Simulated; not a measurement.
Calculated Sr-87 NMR of the central transition for Sr2Si

Cell: an entry of the Crystallography Open Database (COD) whose atoms were relaxed with PBE, the cell held.

```cif
data_Sr2Si
_symmetry_space_group_name_H-M 'Pnma'
_symmetry_Int_Tables_number 62
_cell_length_a 8.1300
_cell_length_b 5.1600
_cell_length_c 9.5400
_cell_angle_alpha 90.000
_cell_angle_beta 90.000
_cell_angle_gamma 90.000
loop_
_atom_site_label
_atom_site_type_symbol
_atom_site_symmetry_multiplicity
_atom_site_Wyckoff_symbol
_atom_site_fract_x
_atom_site_fract_y
_atom_site_fract_z
Sr1 Sr 4 c 0.8493 0.2500 0.0781
Sr5 Sr 4 c 0.9807 0.2500 0.6740
Si Si 4 c 0.2465 0.2500 0.1016
```

One atom of each set is listed.

The numbers come from a DFT calculation (PBE, plane waves and PAW, scalar-relativistic, 420 eV cutoff, Γ-centred 4×6×3 k-points, Fermi–Dirac smearing 0.02 eV).

Sr-87 has I = 9/2 and Q = 305.0 mb (Pyykkö 2018); at 18.8 T its Larmor frequency is ν₀ = 34.8 MHz. Only the quadrupole interaction is simulated: positions count from each site's isotropic chemical shift, and shift anisotropy, dipolar and J coupling are left out.

The Sr sites: Sr1 (4 atoms; 4 Si at 3.17–3.24 Å); Sr5 (4 atoms; 3 Si at 3.25–3.47 Å; also 5 Sr at 3.76–3.84 Å, 2 Si at 3.83 Å).

Fitted components of the simulated spectrum:

```csv
component,|C_Q| (MHz),η
A,16.8,0.54
B,20.4,0.19
```

Problem. Which site most likely gives which component?

Solution. By the calculation, A is Sr5, B is Sr1. Like point charges on the first shell alone (each adding as 1/d³) would put Sr5 above Sr1: the covalent part of each bond and the atoms beyond the first shell count as well.

Without spin–orbit coupling (the program notes it for Sr) the gradients can shift by some per cent, and by up to a factor of two, as the program warns. With a gap of 0.4 eV on this mesh, the gradients can still move by some per cent as the k-mesh gets denser.

The relaxation (3 steps) took 3.4 min of wall time (3.3 min of CPU time) and 0.84 GiB at its peak, on 1 thread of Intel Xeon Processor @ 2.50GHz (Skylake/Cascade Lake) (x86_64; 62 cores open to the job, memory cap 3.0 GiB, no GPU), a shared host with a load of 0.9 a core.
